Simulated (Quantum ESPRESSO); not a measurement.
# TePt (R-3m) in Quantum ESPRESSO: settings compared, part 2 of 2

Quantum ESPRESSO 7.5. The steps go on from the part before.

## (3) Single point, PBE, 21.29 Å³/atom

Input file pw.in:

```
&CONTROL
  calculation = 'scf'
  prefix = 'pwscf'
  outdir = './tmp'
  pseudo_dir = './pseudo'
  tprnfor = .true.
  tstress = .true.
  disk_io = 'nowf'
/
&SYSTEM
  ibrav = 0
  nat = 4
  ntyp = 2
  ecutwfc = 84
  nbnd = 45
  occupations = 'smearing'
  smearing = 'fd'
  degauss = 0.00367493
/
&ELECTRONS
  conv_thr = 8d-10
  electron_maxstep = 120
  mixing_beta = 0.5
/
ATOMIC_SPECIES
Pt   195.0840 Pt.upf
Te   127.6000 Te.upf
CELL_PARAMETERS angstrom
   1.9411146507    1.1207030661    6.5250558655
  -1.9411146507    1.1207030661    6.5250558655
   0.0000000000   -2.2414061323    6.5250558655
ATOMIC_POSITIONS crystal
Pt     0.1296666667    0.1296666667    0.1296666667
Pt     0.8703333333    0.8703333333    0.8703333333
Te     0.4020000000    0.4020000000    0.4020000000
Te     0.5980000000    0.5980000000    0.5980000000
K_POINTS automatic
4 4 4 0 0 0
```

Potentials or basis: PseudoDojo 0.4.1 SR PBE standard.

Run with:

```
$ OMP_NUM_THREADS=1 pw.x -in pw.in > pw.out
```

pw.out:

```text
This program is part of the open-source Quantum ESPRESSO suite
     for quantum simulation of materials; please cite
         "P. Giannozzi et al., J. Phys.:Condens. Matter 21 395502 (2009);
         "P. Giannozzi et al., J. Phys.:Condens. Matter 29 465901 (2017);
         "P. Giannozzi et al., J. Chem. Phys. 152 154105 (2020);
     in publications or presentations arising from this work. More details at

     Message from routine setup:
     using ibrav=0 with symmetry is DISCOURAGED, use correct ibrav instead

     G-vector sticks info
     --------------------
     sticks:   dense  smooth     PW     G-vecs:    dense   smooth      PW
     Sum        2449    2449    717                59825    59825    9483

     Using Slab Decomposition

     bravais-lattice index     =            0
     lattice parameter (alat)  =      13.0378  a.u.
     unit-cell volume          =     574.7432 (a.u.)^3
     number of atoms/cell      =            4
     number of atomic types    =            2
     number of electrons       =        68.00
     number of Kohn-Sham states=           45
     kinetic-energy cutoff     =      84.0000  Ry
     charge density cutoff     =     336.0000  Ry
     scf convergence threshold =      8.0E-10
     mixing beta               =       0.5000
     number of iterations used =            8  plain     mixing
     Exchange-correlation= PBE
                           (   1   4   3   4   0   0   0)

     celldm(1)=  13.037776  celldm(2)=   0.000000  celldm(3)=   0.000000
     celldm(4)=   0.000000  celldm(5)=   0.000000  celldm(6)=   0.000000

     crystal axes: (cart. coord. in units of alat)
               a(1) = (   0.281350   0.162437   0.945757 )
               a(2) = (  -0.281350   0.162437   0.945757 )
               a(3) = (   0.000000  -0.324875   0.945757 )

     reciprocal axes: (cart. coord. in units 2 pi/alat)
               b(1) = (  1.777147  1.026037  0.352451 )
               b(2) = ( -1.777147  1.026037  0.352451 )
               b(3) = ( -0.000000 -2.052073  0.352451 )

     PseudoPot. # 1 for Pt read from file:
     Pt.upf
[... 166 lines left out ...]

   -82.5724 -82.5511 -36.9040 -36.8944 -36.7869 -36.7250 -36.6314 -36.5597
   -21.2803 -21.2784 -21.2764 -21.2731 -21.2500 -21.2493 -21.2468 -21.2435
   -21.2382 -21.2348   3.1051   4.2159   9.7342   9.9330  10.4495  10.6545
    11.6725  11.7892  12.0691  12.1498  13.4697  13.8536  14.1039  14.2171
    16.3432  16.6277  17.9013  18.0969  19.3584  20.6940  21.8689  22.9770
    23.6348  24.0870  25.5167  26.1941  26.2388

          k =-0.4443 1.2825-0.0881 (  7469 PWs)   bands (ev):

   -82.5665 -82.5569 -36.9197 -36.8792 -36.8304 -36.7137 -36.5958 -36.5683
   -21.2789 -21.2786 -21.2761 -21.2724 -21.2520 -21.2484 -21.2462 -21.2432
   -21.2367 -21.2331   3.9813   4.5017   9.4639  10.0767  10.3695  11.0971
    11.4954  11.5816  12.0802  12.5043  13.3586  13.4662  13.7320  14.1261
    14.5620  14.7423  15.9951  17.8654  19.4956  21.0311  22.7699  23.0885
    24.2715  24.4916  25.3057  27.1213  28.0421

          k =-0.4443 0.7695 0.0000 (  7479 PWs)   bands (ev):

   -82.5665 -82.5569 -36.9197 -36.8792 -36.8304 -36.7137 -36.5958 -36.5682
   -21.2790 -21.2786 -21.2760 -21.2723 -21.2520 -21.2482 -21.2463 -21.2433
   -21.2365 -21.2333   3.8894   4.6285   9.3989   9.8845  10.2430  11.1334
    11.5804  11.9105  12.3321  13.0238  13.1113  13.5030  13.7302  14.0796
    14.2322  14.2357  15.4185  18.5501  20.0911  21.3657  22.8199  23.4213
    23.7816  24.0355  24.8294  26.2177  27.4728

          k = 0.8886 0.5130-0.3525 (  7468 PWs)   bands (ev):

   -82.5665 -82.5569 -36.9131 -36.8925 -36.8213 -36.7172 -36.5934 -36.5697
   -21.2804 -21.2778 -21.2769 -21.2708 -21.2514 -21.2493 -21.2474 -21.2417
   -21.2370 -21.2329   4.2110   4.2764   9.1226   9.8049  10.7004  10.7492
    11.8841  11.9877  12.4211  13.0428  13.1677  13.4399  13.4831  14.2270
    14.3162  14.7384  15.0542  18.9988  20.3075  21.1345  21.8894  21.9288
    22.3957  23.1521  28.2143  28.7579  28.8000

          k =-0.0000 0.0000 0.2643 (  7500 PWs)   bands (ev):

   -82.5761 -82.5475 -36.8939 -36.8939 -36.7337 -36.7337 -36.6831 -36.5572
   -21.2802 -21.2802 -21.2752 -21.2752 -21.2492 -21.2492 -21.2454 -21.2454
   -21.2400 -21.2363   2.5610   3.7497   9.5100  10.2306  10.2306  10.8832
    10.8832  11.3594  12.9093  12.9093  14.0170  14.0170  14.3344  15.5535
    17.1924  17.1924  18.9088  18.9088  19.1636  20.7516  22.1462  23.0166
    23.0166  24.5607  24.5607  24.7710  26.1199
[... 39 lines left out ...]
   -82.5761 -82.5475 -36.8939 -36.8939 -36.7337 -36.7337 -36.6831 -36.5572
   -21.2802 -21.2802 -21.2752 -21.2752 -21.2495 -21.2495 -21.2451 -21.2451
   -21.2404 -21.2359   3.0586   3.0917  10.2447  10.2447  10.2547  10.8522
    10.8522  11.1781  12.9198  12.9198  14.0229  14.0229  14.4114  14.4726
    17.5869  17.5869  18.3240  18.3240  19.9938  21.0445  21.1149  23.1923
    23.1923  24.8146  24.8146  25.6709  26.7214

     the Fermi energy is    16.2119 ev

!    total energy              =    -941.86289234 Ry
     estimated scf accuracy    <          1.1E-10 Ry
     smearing contrib. (-TS)   =      -0.00121762 Ry
     internal energy E=F+TS    =    -941.86167472 Ry

     The total energy is F=E-TS. E is the sum of the following terms:
     one-electron contribution =    -388.07229204 Ry
     hartree contribution      =     227.96777515 Ry
     xc contribution           =    -194.05147872 Ry
     ewald contribution        =    -587.70567911 Ry

     convergence has been achieved in  10 iterations

     Forces acting on atoms (cartesian axes, Ry/au):

     atom    1 type  1   force =    -0.00000000    0.00000000    0.01758749
     atom    2 type  1   force =    -0.00000000   -0.00000000   -0.01758749
     atom    3 type  2   force =     0.00000000   -0.00000000   -0.06140525
     atom    4 type  2   force =     0.00000000   -0.00000000    0.06140525

     Total force =     0.090332     Total SCF correction =     0.000108

     Computing stress (Cartesian axis) and pressure

          total   stress  (Ry/bohr**3)                   (kbar)     P=      157.98
   0.00115354   0.00000000  -0.00000000          169.69        0.00       -0.00
   0.00000000   0.00115354   0.00000000            0.00      169.69        0.00
   0.00000000   0.00000000   0.00091474            0.00        0.00      134.56

=------------------------------------------------------------------------------=
   JOB DONE.
=------------------------------------------------------------------------------=
```

Results:

```yaml
Free_energy: -12814.6975 eV
Pressure: 15.8 GPa
Largest_force: 1.579 eV/Å
Band_gap_on_the_k_mesh: none (metal or under the smearing width)
```

Caveat: the k mesh is coarse (spacing up to 0.47 Å⁻¹), so the values aren't converged; forces of over 1 eV/Å show positions far from the minimum, so gaps and moduli don't describe the material at rest.

## (4) Single point, PBE, 21.75 Å³/atom

Edit pw.in of step 3 so:

```diff
@@ -28,5 +28,5 @@
 CELL_PARAMETERS angstrom
-   1.9411146507    1.1207030661    6.5250558655
-  -1.9411146507    1.1207030661    6.5250558655
-   0.0000000000   -2.2414061323    6.5250558655
+   1.9547849226    1.1285956013    6.5710084772
+  -1.9547849226    1.1285956013    6.5710084772
+   0.0000000000   -2.2571912026    6.5710084772
 ATOMIC_POSITIONS crystal
```

Run with:

```
$ OMP_NUM_THREADS=1 pw.x -in pw.in > pw.out
```

Results (log left out):

```
Free energy            : -12814.8544 eV
Pressure               : 12.0 GPa
Largest force          : 1.253 eV/Å
Band gap on the k mesh : none (metal or under the smearing width)
```

Caveat: the k mesh is coarse (spacing up to 0.47 Å⁻¹), so the values aren't converged; forces of over 1 eV/Å show positions far from the minimum, so gaps and moduli don't describe the material at rest.

## (5) Single point, PBE, 22.20 Å³/atom

Edit pw.in of step 4 so:

```diff
@@ -28,5 +28,5 @@
 CELL_PARAMETERS angstrom
-   1.9547849226    1.1285956013    6.5710084772
-  -1.9547849226    1.1285956013    6.5710084772
-   0.0000000000   -2.2571912026    6.5710084772
+   1.9682666240    1.1363792652    6.6163272091
+  -1.9682666240    1.1363792652    6.6163272091
+   0.0000000000   -2.2727585304    6.6163272091
 ATOMIC_POSITIONS crystal
```

Run with:

```
$ OMP_NUM_THREADS=1 pw.x -in pw.in > pw.out
```

It converged, with:

* Free energy: -12814.9706 eV
* Pressure: 8.6 GPa
* Largest force: 0.954 eV/Å
* Band gap on the k mesh: none (metal or under the smearing width)

Caveat: the k mesh is coarse (spacing up to 0.47 Å⁻¹), so the values aren't converged.

## (6) Single point, PBE, 22.65 Å³/atom

Edit pw.in of step 5 so:

```diff
@@ -28,5 +28,5 @@
 CELL_PARAMETERS angstrom
-   1.9682666240    1.1363792652    6.6163272091
-  -1.9682666240    1.1363792652    6.6163272091
-   0.0000000000   -2.2727585304    6.6163272091
+   1.9815661262    1.1440577364    6.6610334788
+  -1.9815661262    1.1440577364    6.6610334788
+   0.0000000000   -2.2881154728    6.6610334788
 ATOMIC_POSITIONS crystal
```

Potentials or basis: PseudoDojo 0.4.1 SR PBE standard.

Run with:

```
$ OMP_NUM_THREADS=1 pw.x -in pw.in > pw.out
```

Results (log left out):

* Free energy: -12815.0505 eV
* Pressure: 5.6 GPa
* Largest force: 0.682 eV/Å
* Band gap on the k mesh: none (metal or under the smearing width)

Caveat: the k mesh is coarse (spacing up to 0.46 Å⁻¹), so the values aren't converged.

## (7) Single point, PBE, 23.10 Å³/atom

Edit pw.in of step 6 so:

```diff
@@ -28,5 +28,5 @@
 CELL_PARAMETERS angstrom
-   1.9815661262    1.1440577364    6.6610334788
-  -1.9815661262    1.1440577364    6.6610334788
-   0.0000000000   -2.2881154728    6.6610334788
+   1.9946894631    1.1516344985    6.7051475689
+  -1.9946894631    1.1516344985    6.7051475689
+   0.0000000000   -2.3032689970    6.7051475689
 ATOMIC_POSITIONS crystal
```

Run with:

```
$ OMP_NUM_THREADS=1 pw.x -in pw.in > pw.out
```

The run converged. Its results:

| Item | Value |
| --- | --- |
| Free energy | -12815.0981 eV |
| Pressure | 2.9 GPa |
| Largest force | 0.433 eV/Å |
| Band gap on the k mesh | none (metal or under the smearing width) |

Caveat: the k mesh is coarse (spacing up to 0.46 Å⁻¹), so the values aren't converged.

## (8) Single point, PBE, 23.56 Å³/atom

Edit pw.in of step 7 so:

```diff
@@ -28,5 +28,5 @@
 CELL_PARAMETERS angstrom
-   1.9946894631    1.1516344985    6.7051475689
-  -1.9946894631    1.1516344985    6.7051475689
-   0.0000000000   -2.3032689970    6.7051475689
+   2.0076423551    1.1591128541    6.7486887082
+  -2.0076423551    1.1591128541    6.7486887082
+   0.0000000000   -2.3182257083    6.7486887082
 ATOMIC_POSITIONS crystal
```

Run with:

```
$ OMP_NUM_THREADS=1 pw.x -in pw.in > pw.out
```

Results (log left out):

- Free energy: -12815.1172 eV
- Pressure: 0.5 GPa
- Largest force: 0.330 eV/Å
- Band gap on the k mesh: none (metal or under the smearing width)

Caveat: the k mesh is coarse (spacing up to 0.46 Å⁻¹), so the values aren't converged.

## (9) Single point, PBE, 24.01 Å³/atom

Edit pw.in of step 8 so:

```diff
@@ -28,5 +28,5 @@
 CELL_PARAMETERS angstrom
-   2.0076423551    1.1591128541    6.7486887082
-  -2.0076423551    1.1591128541    6.7486887082
-   0.0000000000   -2.3182257083    6.7486887082
+   2.0204302308    1.1664959376    6.7916751456
+  -2.0204302308    1.1664959376    6.7916751456
+   0.0000000000   -2.3329918752    6.7916751456
 ATOMIC_POSITIONS crystal
```

Potentials or basis: PseudoDojo 0.4.1 SR PBE standard.

Run with:

```
$ OMP_NUM_THREADS=1 pw.x -in pw.in > pw.out
```

The run converged. Its results:

* Free energy: -12815.1108 eV
* Pressure: -1.6 GPa
* Largest force: 0.305 eV/Å
* Band gap on the k mesh: none (metal or under the smearing width)

Caveat: the k mesh is coarse (spacing up to 0.46 Å⁻¹), so the values aren't converged.

## (10) Equation of state, PBE

Potentials or basis: PseudoDojo 0.4.1 SR PBE standard.

No new run: the results of the series are fitted here.

What came out:

```
Equilibrium volume                        : 23.66 Å³/atom
Bulk modulus at fixed shape and positions : 114 GPa
Pressure derivative of the bulk modulus   : 5.2
```

Energy against volume, from the lowest point:
```csv
volume (Å³/atom),energy (meV/atom)
21.292,104.92
21.745,65.68
22.198,36.64
22.651,16.67
23.104,4.76
23.557,0.00
24.010,1.60
```

Caveat: the k mesh is coarse (spacing up to 0.46 Å⁻¹), so the values aren't converged; the cell was scaled at fixed shape and fractional positions, which overstates the stiffness of a crystal with free parameters, most of all of layers and chains. Spin-orbit coupling is left out, which matters for the levels of Pt, Te.

## (11) For comparison

An earlier run on the cell as given: functional PBEsol; potentials or basis GBRV 1.5 PBEsol; cutoff 612 eV; density cutoff 4898 eV; k mesh 8 × 8 × 8; occupations fermi-dirac, width 0.05 eV; no spin polarisation.

* Pressure: 0.8 GPa
* Largest force: 0.443 eV/Å
* Band gap on the k mesh: none (metal or under the smearing width)

## (12) Overview

```tsv
task	level	potentials or basis	k mesh	cutoff (eV)	mesh quality	gap on the mesh (eV)	pressure (GPa)	largest force (eV/Å)
band structure	PBEsol	GBRV 1.5 PBEsol	8 × 8 × 8	612	not flagged	none	0.8	0.44
equation of state	PBE	PseudoDojo 0.4.1 SR PBE standard	4 × 4 × 4	1143	coarse	-	-	-
single point	PBEsol	GBRV 1.5 PBEsol	8 × 8 × 8	612	not flagged	none	0.8	0.44
```

Alike in all rows: no spin polarisation; cell as given; smearing fermi-dirac 0.05 eV.

Caveats: some runs use coarse meshes; spin-orbit coupling is left out, which moves the levels of the heavy elements (some runs); the cell was scaled at fixed shape and fractional positions, which overstates the stiffness of a crystal with free parameters, most of all of layers and chains (some runs).

Total energies depend on the potentials used, so only differences within one code and one set of settings carry meaning.
